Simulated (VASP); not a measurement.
Wanted: the native input for a VASP 6.6.1 run.

```
Task                   : single point
Functional             : RPBE
Potentials or basis    : VASP PAW PBE potentials, release 64 (Cu, O)
Cutoff                 : 500 eV
k mesh                 : 10 × 10 × 5
Occupations            : gaussian, width 0.1 eV
Spin                   : no spin polarisation
Further INCAR settings : ALGO = Normal; EDIFF = 1e-06
```

The structure of CuO (Tenorite) lies in POSCAR:

```
CuO
1.0
    2.3418500000     -1.7113000000      0.0000000000
    2.3418500000      1.7113000000      0.0000000000
   -0.8500274268      0.0000000000      5.0578693947
Cu O
2 2
Cartesian
    0.7459112866     -0.8556500000      2.5289346974
    1.1709250000      0.8556500000      0.0000000000
    1.7043294299      0.2792841600      3.7934020460
    2.1293431433     -0.2792841600      1.2644673487
```

The input as run:

INCAR

```
SYSTEM = CuO
  ALGO = Normal
  EDIFF = 1E-6
  ENCUT = 500
  GGA = RP
  ISIF = 2
  ISMEAR = 0
  LASPH = .TRUE.
  LCHARG = .FALSE.
  LREAL = .FALSE.
  LWAVE = .FALSE.
  NELM = 60
  PREC = Accurate
  SIGMA = 0.1
```

KPOINTS

```
k-points
0
G
  10 10 5
  0 0 0
```

Potentials or basis: VASP PAW PBE potentials, release 64 (Cu, O).

Launch:

```console
$ cat potpaw_PBE.64/Cu/POTCAR potpaw_PBE.64/O/POTCAR > POTCAR
$ mpirun -np 1 vasp_std > vasp.out
```

Results of the run:

| Item | Value |
| --- | --- |
| Pressure | 11.8 GPa |
| Largest force | 0.147 eV/Å |
| Band gap on the k mesh | none (metal or under the smearing width) |

Caveat: the PAW data sets were made with another functional, which shifts forces and pressure a little; the run has no spin polarisation; semilocal functionals often make such compounds metallic where correlation or magnetic order opens a gap, which also shifts bond lengths.

Run time: 3.3 min on 1 thread of AMD EPYC 7R43 64-Core Processor (Zen 3), on a shared host, peak memory 0.19 GiB.
